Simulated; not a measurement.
RbO3I (R3m) from a database of computed structures, relaxed with r2SCAN. Space group R3m (No. 160), trigonal; a = 6.404 Å, c = 7.908 Å in the conventional setting, 18.72 Å³ an atom. Rb is surrounded by 12 O at 3.09–3.40 Å; I is surrounded by 3 O at 1.82 Å; O is surrounded by 1 I at 1.82 Å and 4 Rb at 3.09–3.40 Å.

The axes x, y and z are those of this cell:
```yaml
crystal:
  lattice:
    - [3.20191, 1.84862, 2.63606]
    - [-3.20191, 1.84862, 2.63606]
    - [0.00000, -3.69724, 2.63606]
  atoms:
    - { symbol: Rb, position: [0.51326, 0.51326, 0.51326] }
    - { symbol: I, position: [0.00089, 0.00089, 0.00089] }
    - { symbol: O, position: [0.03697, 0.60361, 0.03697] }
    - { symbol: O, position: [0.03697, 0.03697, 0.60361] }
    - { symbol: O, position: [0.60361, 0.03697, 0.03697] }
```

Unstrained: With PBE the gap is 2.892 eV and direct, at T. The r2SCAN gap is direct at T: 3.234 eV. The HSE06 gap is direct at T: 3.978 eV. Meshes: PBE 6×6×6, r2SCAN 6×6×6, HSE06 4×4×4. Strains are changes of length per length. After each strain the atoms were relaxed again with r2SCAN in this cell and within any symmetry left, so distortions that break it or need a larger cell weren't tested; points keep the names that they have in the unstrained zone. Spin-unpolarised throughout; all numbers are computed.

Task: Estimate what uniaxial -3.45 % along x, other directions held does to the gap.

Result: PBE: the gap goes from 2.892 to 2.648 eV (-0.244 eV). r2SCAN: the gap goes from 3.234 to 2.978 eV (-0.257 eV). HSE06: the gap goes from 3.978 to 3.696 eV (-0.282 eV). The r2SCAN energy rises by 4.1 meV an atom.

Task: For epitaxial -3.59 % in the xy plane, how far does the free direction move, and what happens to the gap?

Result: The normal strain at zero normal stress is +3.86 %, 1.08 of the in-plane strain with the sign turned. PBE: the gap goes from 2.892 to 2.479 eV (-0.413 eV). r2SCAN: the gap goes from 3.234 to 2.799 eV (-0.435 eV). HSE06: the gap goes from 3.978 to 3.514 eV (-0.463 eV).

Task: Estimate what uniaxial -1.2 % along y, other directions held does to the gap.

Result: PBE: the gap goes from 2.892 to 2.811 eV (-0.081 eV). r2SCAN: the gap goes from 3.234 to 3.149 eV (-0.085 eV). HSE06: the gap goes from 3.978 to 3.884 eV (-0.093 eV). The r2SCAN energy rises by 0.5 meV an atom.

Spin-orbit coupling is left out, which matters wherever the heavy atoms make up the band edges.

The meshes of the hybrids are coarse, so their gaps aren't converged to the digits shown.

Wall time of the runs with 5 atoms in the input: PBE single point (4 runs), 2.5 to 5.7 s each; r2SCAN single point (4 runs), 6.7 to 14 s each; HSE06 single point (4 runs), 45 to 65 s each. They ran on 4 threads of Arm Neoverse V2. Launch command: `dft run input.yaml --threads 4 --pin off --max-ram 4608MiB --backend cpu --events-out ev --progress --plain --runs-dir out`. Each time covers all that its run computed. The hosts were shared, and the program was a development build.
